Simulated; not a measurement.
# YMn4Al8 (I4/mmm): equation of state

The task here is to estimate one member of a computed series from the others.

Program: an electronic-structure code. Level of theory: DFT r²SCAN, scalar-relativistic, plane waves, PAW. These are calculated values, not measurements.

## The structure to begin with

It takes space group I4/mmm (No. 139, tetragonal). Conventional cell: a = 8.820 Å, b = 8.820 Å, c = 5.210 Å, α = 90.00°, β = 90.00°, γ = 90.00°. Y (site symmetry 4/mmm) is surrounded by 12 Al at 3.02 to 3.28 Å and 8 Mn at 3.38 Å. Around Mn (site symmetry 2/m) lie 8 Al at 2.57 to 2.69 Å and 2 Mn at 2.61 Å. Around Al (site symmetry m2m) lie 4 Mn at 2.69 Å and 5 Al at 2.79 to 2.80 Å and 1 Y at 3.02 Å. Al (site symmetry m2m) is surrounded by 4 Mn at 2.57 Å and 6 Al at 2.79 to 2.81 Å.

As a file:

```
Y Mn Al
1.0
    -4.40978    4.40978    2.60504
     4.40978   -4.40978    2.60504
     4.40978    4.40978   -2.60504
Y Mn Al
1 4 8
Cartesian
  0.0000 0.0000 0.0000
  2.2049 2.2049 1.3025
  -2.2049 2.2049 1.3025
  2.2049 -2.2049 1.3025
  2.2049 2.2049 -1.3025
  3.0154 0.0000 0.0000
  0.0000 3.0154 0.0000
  0.0000 5.8042 0.0000
  5.8042 0.0000 0.0000
  2.4195 4.4098 0.0000
  4.4098 2.4195 0.0000
  0.0000 1.9902 2.6050
  1.9902 0.0000 2.6050
```

An earlier run at r²SCAN left this cell at 15.587 Å³/atom and 0.00 GPa (8×8×8 mesh).

Volume factors to run: 0.980, 1.020, 0.960, 1.040.

The first run:

Contents of input.yaml:

```yaml
crystal:
  lattice:
    - [-4.3801855129, 4.3801855129, 2.5875513507]
    - [4.3801855129, -4.3801855129, 2.5875513507]
    - [4.3801855129, 4.3801855129, -2.5875513507]
  atoms:
    - { symbol: "Y", position: [0.0, 0.0, 0.0] }
    - { symbol: Mn, position: [0.5, 0.5, 0.5], spin: 3.13 }
    - { symbol: Mn, position: [0.5, 0.0, 0.0], spin: 3.13 }
    - { symbol: Mn, position: [0.0, 0.5, 0.0], spin: 3.13 }
    - { symbol: Mn, position: [0.0, 0.0, 0.5], spin: 3.13 }
    - { symbol: Al, position: [0.0, 0.3418958698, 0.3418958698] }
    - { symbol: Al, position: [0.3418958698, 0.0, 0.3418958698] }
    - { symbol: Al, position: [0.6581041302, 0.0, 0.6581041302] }
    - { symbol: Al, position: [0.0, 0.6581041302, 0.6581041302] }
    - { symbol: Al, position: [0.5, 0.2743389181, 0.7743389181] }
    - { symbol: Al, position: [0.2743389181, 0.5, 0.7743389181] }
    - { symbol: Al, position: [0.7256610819, 0.5, 0.2256610819] }
    - { symbol: Al, position: [0.5, 0.7256610819, 0.2256610819] }
basis:
  ecutwfc: 500
  ecutrho_ratio: 4
kpoints:
  mp_grid: { grid: [8, 8, 8] }
hamiltonian:
  xc: r2scan
scf:
  occupations: { method: gaussian, width: 0.05 }
output:
  forces: true
  stress: true
  eigenvalues: true
  populations: true
magnetization:
  spin_polarized: true
relax:
  f_tol: 0.01
  max_steps: 40
  cell: { stress_tol: 0.1, fix: [volume] }
```

Command:

```
dft run input.yaml --threads 8 --pin off --max-ram 22528MiB --backend cpu --events-out ev --progress --plain --runs-dir out
```

Steps of the session up to this table: Scaling the volume by 0.980; Scaling the volume by 1.020; Volume × 0.960; Scaling the volume by 1.040.

One table of the session follows, with a row left open; its other results are not shown here.

It belongs to the step «The fit». 

```
volume (Å³/atom)  energy (meV/atom)  pressure (GPa)  moment of atom 2 (μB)
          14.964               9.10            4.71                   2.73
          15.275               2.21            2.29                   2.79
          15.587               0.00            0.00                   2.84
          15.899                  ?               ?                      ?
          16.211               7.28           -3.44                   3.00
```

**Question.** Estimate the row for volume (Å³/atom) = 15.899.

Worked estimate for «energy (meV/atom)». A straight line through the neighbours (15.587, 0.00) and (16.211, 7.28) gives 0.00 + (7.28 − 0.00) × (15.899 − 15.587) / (16.211 − 15.587) = 3.64; a parabola fitted to 3 rows on both sides gives 1.69.

The run gave: energy (meV/atom): 1.95; pressure (GPa): -1.92; moment of atom 2 (μB): 2.90. In «energy (meV/atom)» the line misses by +1.69 and the parabola by -0.26.

Caveats from the session: Warnings in the runs' records: stability check not made.

Time and hardware: 5 of the runs behind this (inputs of 13 atoms) needed 54 to 62 s of wall time each (median 58 s), on 8 threads of Intel Xeon 6975P-C (Granite Rapids). The hosts were shared, and the program was a development build.
